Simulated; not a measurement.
## Hf3Ge under changes of volume

One of the cells (20.337 Å³/atom); the others are scaled copies at fixed shape and fractional positions:

```
Hf Ge
1.0
    -2.09397    2.09397    4.63807
     2.09397   -2.09397    4.63807
     2.09397    2.09397   -4.63807
Hf Ge
3 1
Cartesian
  0.0000 0.0000 4.6381
  2.0940 0.0000 2.3190
  0.0000 2.0940 2.3190
  0.0000 0.0000 0.0000
```

The cell comes from a database or a generator and needn't be the stable form of this composition.

| Item | Value |
| --- | --- |
| Program | unnamed code |
| Functional | r2SCAN |
| Potentials or basis | built-in PAW |
| Cutoff | 500 eV (not typed: the program's choice for these potentials) |
| k mesh | 9 × 9 × 9 |
| Occupations | fermi-dirac, width 0.05 eV |
| Spin | no spin polarisation |

| volume (Å³/atom) | energy over the lowest point (meV/atom) | pressure (GPa) |
| --- | --- | --- |
| 19.116 | 17.01 | 6.2 |
| 19.523 | 5.02 | 3.3 |
| 19.930 | 0.00 | 0.7 |
| 20.337 | ? | ? |
| 20.743 | 8.60 | -3.9 |
| 21.150 | 21.14 | -5.9 |
| 21.557 | 38.48 | -7.7 |

What does the run at 20.337 Å³/atom give?

Energy over the lowest point 1.38 meV/atom; pressure -1.7 GPa.

Worked out: A Birch-Murnaghan fit of order 3 (a polynomial in V^(-2/3)) to the other rows has its minimum at 20.04 Å³/atom with B0 = V·E''(V) = 121 GPa and B' = 3.6 at fixed shape and positions, which overstates the stiffness. It gives 1.41 meV/atom at 20.337 Å³/atom, against the run's 1.38, and -dE/dV = -1.7 GPa, against -1.7.

Energies are extrapolated to zero smearing.

Caveats: the PAW data sets come from PBE, with cores solved anew for the run's functional, which leaves a small shift of forces and pressure.

Cost: 7 timed runs behind this (r2SCAN single point; inputs of 4 atoms) took 48 to 70 s of wall time each (median 51 s), on 2 threads of Arm Neoverse N1. Launch command: `dft run input.yaml --threads 2 --pin off --max-ram 5632MiB --backend cpu --events-out ev --progress --plain --runs-dir out`. The hosts were shared, so the times are rough. The program was a development build.
